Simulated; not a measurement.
# Charge transition levels of the B on the C site in Be2C, term by term

Level of theory: DFT PBE, scalar-relativistic, plane waves, PAW. Run with 420 eV cutoff, 2×2×2 k-mesh, shifted by half a step, Gaussian smearing of 0.01 eV, collinear spin in charge 0 alone.

Host crystal, relaxed:

```yaml
crystal:
  lattice:
    - [0.00000, 2.16420, 2.16420]
    - [2.16420, 0.00000, 2.16420]
    - [2.16420, 2.16420, 0.00000]
  atoms:
    - { symbol: Be, position: [0.75000, 0.75000, 0.75000] }
    - { symbol: Be, position: [0.25000, 0.25000, 0.25000] }
    - { symbol: C, position: [0.00000, 0.00000, 0.00000] }
```

The B on the C site was set at (0.000, 0.000, 0.000) of the host cell, in a supercell of 48 sites (324 Å³), relaxed at fixed cell in each charge q. The host's Kohn–Sham gap is 1.17 eV and its static dielectric constant 14.9 (mean). For each charge: the supercell's free energy over the neutral one with q electrons exchanged at the valence band top, F(q) − F(0) + qE_v; the image-charge term; and the term that aligns the potential far from the defect with the host's.

```tsv
q	F(q) − F(0) + qE_v (eV)	image charge (eV)	alignment (eV)
+1	0.749	0.203	-0.205
0	0.000	0.000	0.000
-1	-0.661	0.203	0.027
```

Add the terms and find the levels between neighbouring charges, ε(q/q′) = [A(q′) − A(q)]/(q − q′), with and without the two corrections.

A(q): 0.747 eV for +1, 0.000 eV for 0, -0.431 eV for -1.
```json
{"level": "(+1/0)", "corrected (eV over E_v)": "-0.75", "uncorrected (eV)": "-0.75"}
{"level": "(0/-1)", "corrected (eV over E_v)": "-0.43", "uncorrected (eV)": "-0.66"}
```

As a check, a point charge in a simple cubic cell of this volume has q²αe²/(2εL) = 0.199 q² eV (e² = 14.40 eV Å, α = 2.837, L = 6.87 Å); the shape of the real cell can change it somewhat. The term grows as q², so it pushes donor levels down and acceptor levels up. The program doubts the alignment for q = +1, -1, so levels beside it are uncertain by about that term.

Which of these charges is lowest with the Fermi level at the valence band top, at mid-gap and at the conduction band bottom?

The line A(q) + qE_F that lies lowest gives the charge: -1 at E_F = 0.00 eV, -1 at E_F = 0.59 eV, -1 at E_F = 1.17 eV. (+1/0) and (0/-1) fall outside this Kohn–Sham gap, so the change of charge isn't reached within it; the real gap is usually wider and may hold a localised level, while a level that comes from a carrier in the host's bands only marks the band edge and moves with it. In charge +1, 0 the cell has partly filled levels, from a carrier spread over the host's bands, a defect level that the small cell broadens into a band, or a degenerate defect level that the symmetric start can't split, so the levels beside it are doubtful. In charge +1 the extra carrier may sit in the host's bands, sampled away from their edge; a term of -1.18 eV would put the level beside it at that edge (it also undoes corrections that don't apply to a spread carrier) and isn't included above. In charge 0 the extra carrier may sit in the host's bands, sampled away from their edge; a term of -0.43 eV would put the level beside it at that edge (it also undoes corrections that don't apply to a spread carrier) and isn't included above. Charges beyond those computed could lie lower near the band edges.

The neutral defect forms at 2.01 eV with atoms taken from and returned to the elements. What are the formation energies at those three Fermi levels, and what share of sites would hold the defect at 1200 K with E_F at mid-gap, if the host still stood at that temperature?

E_f = E_f(0) + A(q) + qE_F = 1.58, 0.99, 0.41 eV. In the dilute limit the share is exp(−E_f/k_BT) = exp(−0.992/0.1034) = 6.8×10⁻⁵, leaving out degeneracy and vibrational entropy. Both elements stand at their elemental potentials, a limit that the host or competing compounds often put out of reach. The small cell and the narrow Kohn–Sham gap leave errors of tenths of an eV or more, which change the share by orders of magnitude.

Run times: 7 of the runs behind this (inputs of 2 to 48 atoms) took 0.82 to 21 s of wall time each (median 4 s), on 1 to 8 threads of Arm Neoverse V1 (where recorded). Among them: PBE single point, 3.2 s on 4 threads; PBE relaxation (3 runs), 8.1 to 21 s each on 4 threads. Launch command of the longest: `dft run input.yaml --threads 4 --pin off --max-ram 6144MiB --backend cpu --events-out ev --progress --plain --runs-dir out`. Each time covers all that its run computed. Some machines were shared, and the program was a development build.
